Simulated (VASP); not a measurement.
# TaN (P6_3/mmc) in VASP: a series of runs

The runs below take TaN through single point, with LDA+U.

Program: VASP 6.6.1. These are calculated values, not measurements. Logs are shortened: lines on timing, memory, paths and dates and some standing lists are left out, and cuts for length are marked.

### Step 1. The structure

It takes space group P6_3/mmc (No. 194, hexagonal). Conventional cell: a = 3.048 Å, b = 3.048 Å, c = 4.918 Å, α = 90.00°, β = 90.00°, γ = 120.00°. Ta (site symmetry -3m) has 6 N at 2.15 Å and 2 Ta at 2.46 Å as nearest neighbours. N (site symmetry -6m2) has 6 Ta at 2.15 Å as nearest neighbours.

### Step 2. Single point, LDA+U, non-collinear spin, random start

INCAR reads:

```
PREC     = Accurate       # precision mode
ENCUT    = 520            # plane-wave cutoff, eV
EDIFF    = 1E-6           # SCF threshold, eV
ISMEAR   = 0              # smearing method
SIGMA    = 0.05           # smearing width, eV
LREAL    = F              # projectors in reciprocal space
LASPH    = T              # aspherical terms in the spheres
NELM     = 100            # most SCF steps
ALGO     = Normal         # electronic algorithm
ISIF     = 2              # what is computed and relaxed
LWAVE    = F              # write WAVECAR
LCHARG   = T              # write CHGCAR
LNONCOLLINEAR= T              # non-collinear magnetism
MAGMOM   = 0.191 -0.153 -0.135 0.135 -0.1 0.407 0 0 0 0 0 0 # initial moments
LORBIT   = 11             # projections on sites
LMAXMIX  = 4              # l up to which the mixer works
LDAU     = T              # DFT+U
LDAUTYPE = 2            
LDAUL    = 2 -1           # shell
LDAUU    = 6 0            # U, eV
LDAUJ    = 0 0          
LDAUPRINT= 1            
LVHAR    = T            
NBANDS   = 46             # bands
```

KPOINTS reads:

```
regular mesh
0
Gamma
  7 7 4
```

POSCAR reads:

```
TaN
1.0
    3.0480018400      0.0000000000      0.0000000000
   -1.5240009200      2.6396470300      0.0000000000
    0.0000000000      0.0000000000      4.9179997800
Ta N
2 2
Direct
    0.0000000000      0.0000000000      0.0000000000
    0.0000000000      0.0000000000      0.5000000000
    0.3333333333      0.6666666667      0.2500000000
    0.6666666667      0.3333333333      0.7500000000
```

Potentials or basis: VASP PAW LDA potentials, release 64 (Ta_pv, N).

The run is started by

```sh
$ cat potpaw_LDA.64/Ta_pv/POTCAR potpaw_LDA.64/N/POTCAR > POTCAR
$ mpirun -np 1 vasp_ncl > vasp.out
```

OUTCAR:

```text
PREC = Accurate
   ENCUT = 520
   EDIFF = 1E-6
   ISMEAR = 0
   LREAL = F
   LASPH = T
   NELM = 100
   ISIF = 2
   LNONCOLLINEAR = T
   LORBIT = 11

 ion  position               nearest neighbor table
   1  0.000  0.000  0.000-   3 2.15   4 2.15   4 2.15   3 2.15   4 2.15   3 2.15   2 2.46   2 2.46

   2  0.000  0.000  0.500-   3 2.15   4 2.15   4 2.15   3 2.15   4 2.15   3 2.15   1 2.46   1 2.46

   3  0.333  0.667  0.250-   1 2.15   2 2.15   1 2.15   2 2.15   1 2.15   2 2.15
   4  0.667  0.333  0.750-   1 2.15   2 2.15   1 2.15   2 2.15   1 2.15   2 2.15

  LATTYP: Found a hexagonal cell.
 ALAT       =     3.0480018400
 C/A-ratio  =     1.6135160142

  Lattice vectors:

 A1 = (   3.0480018400,   0.0000000000,   0.0000000000)
 A2 = (  -1.5240009200,   2.6396470300,   0.0000000000)
 A3 = (   0.0000000000,   0.0000000000,   4.9179997800)

Analysis of symmetry for initial positions (statically):
=====================================================================
 Subroutine PRICEL returns:
 Original cell was already a primitive cell.

 Routine SETGRP: Setting up the symmetry group for a
 hexagonal supercell.

 Subroutine GETGRP returns: Found 24 space group operations
 (whereof 12 operations were pure point group operations)
 out of a pool of 24 trial point group operations.

The static configuration has the point symmetry D_3d.
 The point group associated with its full space group is D_6h.

Analysis of symmetry for dynamics (positions and initial velocities):
=====================================================================
 Subroutine PRICEL returns:
 Original cell was already a primitive cell.

 Routine SETGRP: Setting up the symmetry group for a
 hexagonal supercell.

 Subroutine GETGRP returns: Found 24 space group operations
 (whereof 12 operations were pure point group operations)
 out of a pool of 24 trial point group operations.

The dynamic configuration has the point symmetry D_3d.
 The point group associated with its full space group is D_6h.

Analysis of structural, dynamic, and magnetic symmetry:
=====================================================================
 Subroutine PRICEL returns:
 Original cell was already a primitive cell.

[... 251 lines left out ...]

 number of electron      32.0000002 magnetization       0.0000184     -0.0000148      0.0000217

 Free energy of the ion-electron system (eV)
  ---------------------------------------------------
  ext. energy  EPLUGINS =         0.00000000
  ---------------------------------------------------
  free energy    TOTEN  =       -34.68901610 eV

  energy without entropy =      -34.68732680  energy(sigma->0) =      -34.68817145

 E-fermi :  10.5784     XC(G=0): -13.9864

 val. band max:       10.5710087281   @ k =   0.4286   0.4286   0.2500
 cond. band min:      10.7596208013   @ k =   0.0000   0.0000   0.5000
 fundamental gap:      0.1886120732
 Fermi energy:        10.5784389762

 k-point     1 :       0.0000    0.0000    0.0000
  band No.  band energies     occupation
      1     -27.5469      1.00000
      2     -27.5469      1.00000
      3     -25.7946      1.00000
      4     -25.7946      1.00000
      5     -25.7946      1.00000
      6     -25.7946      1.00000
[... 1117 lines left out ...]
     43      16.6381      0.00000
     44      16.6381      0.00000

 [... further k-points ...]

 [bands above 44 left out]

------------------------ aborting loop because EDIFF is reached ----------------------------------------

  FORCE on cell =-STRESS in cart. coord.  units (eV):
  Direction    XX          YY          ZZ          XY          YZ          ZX
  --------------------------------------------------------------------------------------
  -------------------------------------------------------------------------------------
  Total        8.7747523      8.7747497     31.2024139     -0.0000020     -0.0000101     -0.0000032
  in kB      355.3005362    355.3004292   1263.4241915     -0.0000814     -0.0004106     -0.0001313
  external PRESSURE =     658.0083856 kB  Pullay stress =       0.0000000 kB

 VOLUME and BASIS-vectors are now :
 -----------------------------------------------------------------------------
  energy-cutoff  :      520.00
  volume of cell :       39.57
      direct lattice vectors                 reciprocal lattice vectors
     3.048001840  0.000000000  0.000000000     0.328083791  0.189419265  0.000000000
    -1.524000920  2.639647030  0.000000000     0.000000000  0.378838530  0.000000000
     0.000000000  0.000000000  4.917999780     0.000000000  0.000000000  0.203334698

 POSITION                                       TOTAL-FORCE (eV/Angst)
 -----------------------------------------------------------------------------------
      0.00000      0.00000      0.00000         0.000000      0.000000      0.000000
      0.00000      0.00000      2.45900         0.000000      0.000000      0.000000
     -0.00000      1.75976      1.22950        -0.000000      0.000000      0.000005
      1.52400      0.87988      3.68850         0.000000     -0.000000     -0.000005
 -----------------------------------------------------------------------------------
    total drift:                               -0.000000      0.000000     -0.000000

  FREE ENERGIE OF THE ION-ELECTRON SYSTEM (eV)
  ---------------------------------------------------
  free  energy   TOTEN  =       -34.6890160954 eV

  energy  without entropy=      -34.6873268014  energy(sigma->0) =      -34.68817145

 total charge

# of ion       s       p       d       tot
------------------------------------------
    1        0.346   6.318   2.570   9.233
    2        0.346   6.318   2.570   9.234
    3        1.226   2.597   0.000   3.823
    4        1.226   2.597   0.000   3.823
--------------------------------------------------
tot          3.144  17.830   5.140  26.114

 magnetization (x)

# of ion       s       p       d       tot
------------------------------------------
    1        0.000   0.000  -0.000  -0.000
    2        0.000   0.000   0.000   0.000
    3       -0.000  -0.000   0.000  -0.000
    4       -0.000  -0.000   0.000  -0.000
--------------------------------------------------
tot         -0.000  -0.000   0.000   0.000

 magnetization (y)

# of ion       s       p       d       tot
------------------------------------------
    1       -0.000  -0.000   0.000   0.000
    2       -0.000  -0.000  -0.000  -0.000
    3        0.000   0.000   0.000   0.000
    4        0.000   0.000   0.000   0.000
--------------------------------------------------
tot          0.000   0.000  -0.000  -0.000

 magnetization (z)

# of ion       s       p       d       tot
------------------------------------------
    1       -0.000   0.000  -0.000  -0.000
    2        0.000   0.000   0.000   0.000
    3       -0.000  -0.000   0.000  -0.000
    4       -0.000  -0.000   0.000  -0.000
--------------------------------------------------
tot         -0.000   0.000   0.000   0.000
```

OSZICAR:

```text
N       E                     dE             d eps       ncg     rms          rms(c)
DAV:   1     0.329103740639E+03    0.32910E+03   -0.16962E+04  9108   0.149E+03
DAV:   2    -0.176472720727E+02   -0.34675E+03   -0.32999E+03  9978   0.455E+02
DAV:   3    -0.408657206171E+02   -0.23218E+02   -0.22542E+02 11094   0.113E+02
DAV:   4    -0.413048633387E+02   -0.43914E+00   -0.43426E+00 11168   0.146E+01
DAV:   5    -0.413133703321E+02   -0.85070E-02   -0.84946E-02 11144   0.161E+00    0.401E+01
DAV:   6    -0.348548214898E+02    0.64585E+01   -0.26641E+01 10534   0.355E+01    0.182E+01
DAV:   7    -0.347292970106E+02    0.12552E+00   -0.12251E+00 10618   0.722E+00    0.968E+00
DAV:   8    -0.346973181787E+02    0.31979E-01   -0.23225E-01 10358   0.323E+00    0.106E+00
DAV:   9    -0.346878683857E+02    0.94498E-02   -0.22196E-02 11084   0.940E-01    0.575E-01
DAV:  10    -0.346880523762E+02   -0.18399E-03   -0.26609E-03 10920   0.336E-01    0.382E-01
DAV:  11    -0.346891160237E+02   -0.10636E-02   -0.17314E-03 10488   0.392E-01    0.858E-02
DAV:  12    -0.346889992312E+02    0.11679E-03   -0.10922E-04 10758   0.103E-01    0.328E-02
DAV:  13    -0.346890026671E+02   -0.34359E-05   -0.89704E-06 11706   0.258E-02    0.206E-02
DAV:  14    -0.346890148121E+02   -0.12145E-04   -0.11310E-05 10196   0.254E-02    0.510E-03
DAV:  15    -0.346890160446E+02   -0.12325E-05   -0.15388E-06  9132   0.843E-03    0.267E-03
DAV:  16    -0.346890160954E+02   -0.50884E-07   -0.70936E-08  5172   0.207E-03
   1 F= -.34689016E+02 E0= -.34688171E+02  d E =-.168929E-02  mag=     0.0000    -0.0000     0.0000
```

stdout:

```text
POSCAR found type information on POSCAR TaN
 POSCAR found :  2 types and       4 ions
 scaLAPACK will be used
 LDA part: xc-table for (Slater(with rela. corr.)+CA(PZ))
 , standard interpolation
 POSCAR, INCAR and KPOINTS ok, starting setup
 FFT: planning ... GRIDC
 FFT: planning ... GRID_SOFT
 FFT: planning ... GRID
 WAVECAR not read
 entering main loop
```

It took 3.7 min on 1 thread of Intel Xeon Platinum 8488C (Sapphire Rapids), shared host; peak memory 0.38 GiB.

What came out:

| Property | Result |
| --- | --- |
| Free energy | -34.6890 eV |
| Pressure | 65.8 GPa |
| Band gap on the k mesh | none (metal or under the smearing width) |
| Net moment | 0.00 μB per cell |
| Valence electrons inside the program's atomic spheres | Ta 9.23; N 3.82 |

Levels at points of the mesh, in eV from the Fermi level:
```
           k point  band 28  band 29  band 30  band 31  band 32  band 33  band 34  band 35  band 36  band 37
(0.00, 0.00, 0.00)    -4.06    -4.05    -4.05    -1.67    -1.67    -1.67    -1.67    -0.30    -0.30    -0.30
(0.00, 0.00, 0.50)    -6.48    -0.45    -0.45    -0.45    -0.45     0.18     0.18     0.18     0.18     0.18
```

Moments on the atoms (μB; x, y, z):
```
Ta  0.00 0.00 0.00
Ta  0.00 0.00 0.00
N   0.00 0.00 0.00
N   0.00 0.00 0.00
```

Caveat: the pressure on the cell as given is tens of GPa.

### Step 3. Single point, LDA+U, collinear spin, ferromagnetic start

INCAR reads:

```
  PREC = Accurate
  ENCUT = 520
  EDIFF = 1E-7
  ISMEAR = 0
  SIGMA = 0.05
  LREAL = False
  LASPH = True
  NELM = 100
  ALGO = Normal
  ISIF = 2
  LWAVE = False
  LCHARG = False
  ISPIN = 2
  MAGMOM = 0.5 0.5 0 0
  LORBIT = 11
  LMAXMIX = 4
  LDAU = True
  LDAUTYPE = 2
  LDAUL = 2 -1
  LDAUU = 2 0
  LDAUJ = 0 0
  LDAUPRINT = 1
```

KPOINTS reads:

```
Automatic mesh
0
Gamma
  7 7 4
```

POSCAR is that of step 2.

Potentials or basis: VASP PAW LDA potentials, release 64 (Ta_pv, N).

The run is started by

```sh
$ cat potpaw_LDA.64/Ta_pv/POTCAR potpaw_LDA.64/N/POTCAR > POTCAR
$ mpirun -np 1 vasp_std > vasp.out
```

OUTCAR:

```text
PREC = Accurate
   ENCUT = 520
   EDIFF = 1E-7
   ISMEAR = 0
   LREAL = False
   LASPH = True
   NELM = 100
   ISIF = 2
   ISPIN = 2
   LORBIT = 11

 ion  position               nearest neighbor table
   1  0.000  0.000  0.000-   3 2.15   4 2.15   4 2.15   3 2.15   4 2.15   3 2.15   2 2.46   2 2.46

   2  0.000  0.000  0.500-   3 2.15   4 2.15   4 2.15   3 2.15   4 2.15   3 2.15   1 2.46   1 2.46

   3  0.333  0.667  0.250-   1 2.15   2 2.15   1 2.15   2 2.15   1 2.15   2 2.15
   4  0.667  0.333  0.750-   1 2.15   2 2.15   1 2.15   2 2.15   1 2.15   2 2.15

[... 1456 lines left out ...]
      direct lattice vectors                 reciprocal lattice vectors
     3.048001840  0.000000000  0.000000000     0.328083791  0.189419265  0.000000000
    -1.524000920  2.639647030  0.000000000     0.000000000  0.378838530  0.000000000
     0.000000000  0.000000000  4.917999780     0.000000000  0.000000000  0.203334698

 POSITION                                       TOTAL-FORCE (eV/Angst)
 -----------------------------------------------------------------------------------
      0.00000      0.00000      0.00000         0.000000      0.000000      0.000000
      0.00000      0.00000      2.45900         0.000000      0.000000      0.000000
     -0.00000      1.75976      1.22950         0.000000     -0.000000     -0.000000
      1.52400      0.87988      3.68850        -0.000000      0.000000      0.000000
 -----------------------------------------------------------------------------------
    total drift:                               -0.000000      0.000000      0.000000

  FREE ENERGIE OF THE ION-ELECTRON SYSTEM (eV)
  ---------------------------------------------------
  free  energy   TOTEN  =       -42.3880150738 eV

  energy  without entropy=      -42.3857010072  energy(sigma->0) =      -42.38685804

 total charge

# of ion       s       p       d       tot
------------------------------------------
    1        0.336   6.304   2.683   9.323
    2        0.336   6.304   2.683   9.323
    3        1.226   2.571   0.000   3.797
    4        1.226   2.571   0.000   3.797
--------------------------------------------------
tot          3.122  17.751   5.366  26.239

 magnetization (x)

# of ion       s       p       d       tot
------------------------------------------
    1       -0.000  -0.000  -0.000  -0.000
    2       -0.000  -0.000  -0.000  -0.000
    3        0.000   0.000   0.000   0.000
    4        0.000   0.000   0.000   0.000
--------------------------------------------------
tot         -0.000   0.000  -0.000  -0.000
```

OSZICAR:

```text
N       E                     dE             d eps       ncg     rms          rms(c)
DAV:   1     0.275397923957E+03    0.27540E+03   -0.17659E+04  2016   0.159E+03
DAV:   2    -0.339172721864E+02   -0.30932E+03   -0.29797E+03  2376   0.447E+02
DAV:   3    -0.479620202823E+02   -0.14045E+02   -0.13630E+02  2539   0.877E+01
DAV:   4    -0.481763494109E+02   -0.21433E+00   -0.21282E+00  2476   0.101E+01
DAV:   5    -0.481808178188E+02   -0.44684E-02   -0.44650E-02  2563   0.110E+00    0.410E+01
DAV:   6    -0.426184467611E+02    0.55624E+01   -0.30144E+01  2276   0.364E+01    0.193E+01
DAV:   7    -0.424405212169E+02    0.17793E+00   -0.15972E+00  2276   0.817E+00    0.100E+01
DAV:   8    -0.423980341347E+02    0.42487E-01   -0.13494E-01  2351   0.273E+00    0.116E+00
DAV:   9    -0.423888436557E+02    0.91905E-02   -0.13551E-02  2434   0.740E-01    0.508E-01
DAV:  10    -0.423882258544E+02    0.61780E-03   -0.60466E-03  2308   0.446E-01    0.219E-01
DAV:  11    -0.423881276173E+02    0.98237E-04   -0.13497E-03  2375   0.293E-01    0.587E-02
DAV:  12    -0.423880335991E+02    0.94018E-04   -0.65783E-05  2344   0.861E-02    0.259E-02
DAV:  13    -0.423880154955E+02    0.18104E-04   -0.42378E-06  2411   0.193E-02    0.719E-03
DAV:  14    -0.423880150765E+02    0.41894E-06   -0.29973E-06  2378   0.119E-02    0.387E-03
DAV:  15    -0.423880150738E+02    0.27853E-08   -0.14670E-07  1467   0.318E-03
   1 F= -.42388015E+02 E0= -.42386858E+02  d E =-.231407E-02  mag=    -0.0000
```

Run time: 20 s. Hardware: 1 thread of Intel Xeon Platinum 8488C (Sapphire Rapids), shared host; peak memory 0.16 GiB.

What came out:

```
Free energy                                           : -42.3880 eV
Pressure                                              : 50.6 GPa
Band gap on the k mesh                                : none (metal or under the smearing width)
Net moment                                            : 0.00 μB per cell
Valence electrons inside the program's atomic spheres : Ta 9.32; N 3.80
```

Levels at points of the mesh, in eV from the Fermi level:
Spin up:
| k point | band 12 | band 13 | band 14 | band 15 | band 16 | band 17 | band 18 | band 19 | band 20 | band 21 |
| --- | --- | --- | --- | --- | --- | --- | --- | --- | --- | --- |
| (0.00, 0.00, 0.00) | -5.39 | -3.73 | -3.73 | -3.72 | -1.83 | -1.83 | -0.57 | -0.57 | 2.80 | 4.21 |
| (0.00, 0.00, 0.50) | -6.40 | -6.40 | -6.40 | -0.09 | -0.09 | 0.03 | 0.03 | 0.03 | 0.03 | 4.64 |
Spin down:
| k point | band 12 | band 13 | band 14 | band 15 | band 16 | band 17 | band 18 | band 19 | band 20 | band 21 |
| --- | --- | --- | --- | --- | --- | --- | --- | --- | --- | --- |
| (0.00, 0.00, 0.00) | -5.39 | -3.73 | -3.73 | -3.72 | -1.83 | -1.83 | -0.57 | -0.57 | 2.80 | 4.21 |
| (0.00, 0.00, 0.50) | -6.40 | -6.40 | -6.40 | -0.09 | -0.09 | 0.03 | 0.03 | 0.03 | 0.03 | 4.64 |

Eigenvalues of the final occupation matrices:
| site | spin | trace | eigenvalues |
| --- | --- | --- | --- |
| site 1 d | 1 | 1.37 | 0.23 0.23 0.27 0.27 0.38 |
| site 1 d | 2 | 1.37 | 0.23 0.23 0.27 0.27 0.38 |
| site 2 d | 1 | 1.37 | 0.23 0.23 0.27 0.27 0.38 |
| site 2 d | 2 | 1.37 | 0.23 0.23 0.27 0.27 0.38 |

Caveat: the pressure on the cell as given is tens of GPa. The state reached can hang on the start; a lower one may exist.

[end of part 1 of 3]
